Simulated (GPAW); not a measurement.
A calculation with GPAW 26.7.0 of CsAu (ASE script, structure typed inline):

Contents of run.py:

```python
from ase import Atoms
from ase.dft.bandgap import bandgap
from ase.io import write
from ase.units import Bohr, GPa
from gpaw import GPAW, PW
from gpaw.elf import elf_from_dft_calculation

atoms = Atoms(['Au', 'Cs'],
              cell=[[4.258, 0.0, 0.0],
                    [0.0, 4.258, 0.0],
                    [0.0, 0.0, 4.258]],
              scaled_positions=[[0.0, 0.0, 0.0],
                                [0.5, 0.5, 0.5]],
              pbc=True)

calc = GPAW(mode=PW(600),
            xc='PBE',
            kpts={'size': (6, 6, 6), 'gamma': True},
            occupations={'name': 'fermi-dirac', 'width': 0.05},
            nbands=20,
            convergence={'density': 1e-05, 'energy': 1e-05},
            maxiter=150,
            txt='gpaw.txt')
atoms.calc = calc
energy = atoms.get_potential_energy()
forces = atoms.get_forces()
stress = atoms.get_stress()
calc.write('gs.gpw')
write('result.traj', atoms)
print(f'Energy: {energy:.6f} eV')
print('Forces (eV/A):')
print(forces.round(4))
print('Stress (GPa):', (stress / GPa).round(3))
print('Fermi level:', round(calc.get_fermi_level(), 4), 'eV')
print(f'Gap: {bandgap(calc)[0]:.4f} eV, direct: {bandgap(calc, direct=True)[0]:.4f} eV')

# fields on the real-space grid
write('density.cube', atoms, data=calc.get_pseudo_density() * Bohr**3)
write('potential.cube', atoms, data=calc.get_electrostatic_potential())
write('elf.cube', atoms, data=elf_from_dft_calculation(calc).data)
```

Potentials or basis: GPAW PAW data sets (gpaw-data 1.2.1), pw.

Launch:

```sh
$ OMP_NUM_THREADS=1 python run.py
```

Task: Write the same calculation in another form: native input, structure from a POSCAR.

Result: As run:

Contents of run.py:

```python
from ase.io import read
from gpaw import PW
from gpaw.dft import DFT

atoms = read('POSCAR')

dft = DFT(atoms,
          mode=PW(600),
          xc='PBE',
          kpts={'size': (6, 6, 6), 'gamma': True},
          occupations={'name': 'fermi-dirac', 'width': 0.05},
          nbands=20,
          convergence={'density': 1e-05, 'energy': 1e-05},
          maxiter=150,
          txt='gpaw.txt')
print(f'Energy: {dft.calculate_energy():.6f} eV')
print('Forces (eV/A):')
print(dft.calculate_forces().round(4))
print('Stress (eV/A^3):', dft.calculate_stress().round(6))
dft.write_gpw_file('gs.gpw')
```

File POSCAR:

```
CsAu
1.0
    4.2580000000      0.0000000000      0.0000000000
    0.0000000000      4.2580000000      0.0000000000
    0.0000000000      0.0000000000      4.2580000000
Au Cs
1 1
Direct
    0.0000000000      0.0000000000      0.0000000000
    0.5000000000      0.5000000000      0.5000000000
```

Potentials or basis: GPAW PAW data sets (gpaw-data 1.2.1), pw.

Command:

```sh
$ OMP_NUM_THREADS=1 python run.py
```

Both were run:

|  | ASE script, structure typed inline | native input, structure from a POSCAR |
| --- | --- | --- |
| Pressure | 1.1 GPa | 1.1 GPa |
| Band gap on the k mesh | 0.91 eV, indirect (least direct gap 1.51 eV) | 0.91 eV, indirect (least direct gap 1.51 eV) |

Keys that steer only the numerical path or the files written may differ.

Caveat: with these Cu and Au data sets, volumes or pressures lay over 1.5 % or 2 GPa off other programs in two to four cells of ten; spin-orbit coupling is left out, which moves the levels of the heavy elements.

Timing: of two timed runs behind this (PBE single point; inputs of 2 atoms), the shorter took 13 s of wall time and the longer 14 s, on one thread of Arm Neoverse V2. The hosts were shared, so the times are rough.
